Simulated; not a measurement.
# Debugging a calculation of SiO2

The input below was meant for crystalline SiO2, with PBE, plane waves and PAW.

```yaml
crystal:
  lattice:
    - [8.0452886027, -4.6458960571, 0.0]
    - [8.0452886027, 4.6458960571, 0.0]
    - [0.0, 0.0, 10.2177532281]
  atoms:
    - { symbol: Si, position: [0.4701, 0.0, 0.1667] }
    - { symbol: Si, position: [0.52995, 0.47005, 0.5] }
    - { symbol: Si, position: [0.0, 0.5299, 0.8333] }
    - { symbol: O, position: [0.2671, 0.5861, 0.7147] }
    - { symbol: O, position: [0.8536, 0.4137, 0.6193] }
    - { symbol: O, position: [0.5863, 0.1464, 0.3807] }
    - { symbol: O, position: [0.146, 0.2679, 0.0493] }
    - { symbol: O, position: [0.4139, 0.7329, 0.2853] }
    - { symbol: O, position: [0.7321, 0.854, 0.9507] }
basis:
  ecutwfc: 420
kpoints:
  mp_grid: { grid: [4, 4, 2] }
hamiltonian:
  xc: pbe
scf:
  occupations: { method: gaussian, width: 0.1 }
  max_iter: 76
output:
  forces: true
  stress: true
  eigenvalues: true
```

Command:

```bash
dft run input.yaml --threads 2 --pin off --max-ram 5120MiB --backend cpu --events-out ev --progress --plain --runs-dir out
```

The program printed (HF is the Harris–Foulkes energy, dr2 the density residual in eV):

```text
Pseudopotential: Si, paw, valence charge 4, recommended cutoff 420 eV (normal)
Pseudopotential: O, paw, valence charge 6, recommended cutoff 420 eV (normal)
Crystal: 9 atoms, lattice volume = 763.830 Å³
Basis set: ecut = 420 eV, 14939 PW (Γ), exchange–correlation on 128×128×144 points (8 copies of the dense FFT grid, shifted against one another)
Bands: 33, of which v1, the nominal top of the filled ones, is band 24 counted from 1 (23 counted from 0)
Symmetry: 2 space group operations
Space group: C2 (ITA 5), of the structure as read, at distance tolerance 9.1e-5 Å
k-points: 14 of 32 (time reversal used)
Initial density: superposition of atomic densities, corrected by the library's trained network
SCF iter   1: HF=-5272.323819 eV  Δρ=1.58e-2  dr2=1.09e0
SCF iter   2: HF=-5272.648540 eV  Δρ=4.15e-2  dr2=3.63e0  recentre
SCF iter   3: HF=-5272.273393 eV  Δρ=9.48e-3  dr2=8.95e-1
SCF iter   4: HF=-5272.272777 eV  Δρ=7.57e-3  dr2=1.92e-1
   ...
SCF iter  17: HF=-5272.282796 eV  Δρ=3.60e-6  dr2=1.27e-7
SCF iter  18: HF=-5272.282796 eV  Δρ=5.00e-6  dr2=1.07e-7
SCF iter  19: F=-5272.282796 eV  HF=-5272.282796 eV  Δρ=4.44e-6  dr2=5.76e-8
SCF 1 converged in 19 iterations: F = -5272.282796 eV  dr2 = 5.76e-8
SCF converged after 19 iterations
Free energy (F): -5272.282796 eV
E sigma→0 (E₀):  -5272.064374 eV
Entropy (-TS):   -0.436845 eV (-48.538 meV/atom)
Fermi energy:    -5.269141 eV
--- Forces (eV/Å), atoms counted from 1 ---
  atom   1  Si    -0.01597598     0.02776574     0.02264525
  atom   2  Si     0.00000000    -0.01104816     0.00000000
  atom   3  Si     0.01597598     0.02776574    -0.02264525
  atom   4  O     -0.63671772    -0.31379378    -0.38575653
  atom   5  O     -0.02570744     0.70087147     0.39675210
  atom   6  O      0.02570744     0.70087147    -0.39675210
  atom   7  O      0.58531531    -0.40931245    -0.38590695
  atom   8  O      0.63671772    -0.31379378     0.38575653
  atom   9  O     -0.58531531    -0.40931245     0.38590695
--- Stress (GPa, compression-positive) ---
       -3.614222       0.000000      -0.007237
        0.000000      -3.600785       0.000000
       -0.007237       0.000000      -3.658265
  P = ⅓ Tr σ = -3.6244 GPa (-36.244 kbar)
```

**Question.** The run finished without an error. What is wrong all the same?

**Answer.** The fault is lattice vectors in bohr read as angstrom. Every length is 1.89 times too long, so the atoms are nearly free. The cure is the vectors in angstrom.

Fix (which also takes the mesh and smearing and iteration limit of the reference run):

```diff
 crystal:
   lattice:
-    - [8.0452886027, -4.6458960571, 0.0]
-    - [8.0452886027, 4.6458960571, 0.0]
-    - [0.0, 0.0, 10.2177532281]
+    - [4.2573816869, -2.4585013378, 0.0]
+    - [4.2573816869, 2.4585013378, 0.0]
+    - [0.0, 0.0, 5.407]
 kpoints:
-  mp_grid: { grid: [4, 4, 2] }
+  mp_grid: { grid: [6, 6, 4] }
 scf:
-  occupations: { method: gaussian, width: 0.1 }
-  max_iter: 76
+  occupations: { method: gaussian, width: 0.02 }
```

With the mended input the run converges and gives a pressure of 6.99 GPa, a largest force of 0.414 eV/Å, a gap on the mesh of 5.99 eV. The faulty run's energy lay 5.56 eV per atom higher.

Time of the mended run: 20 s on 2 threads of Intel(R) Xeon(R) Processor @ 2.50GHz (Skylake/Cascade Lake) (shared host), peak memory 0.45 GiB.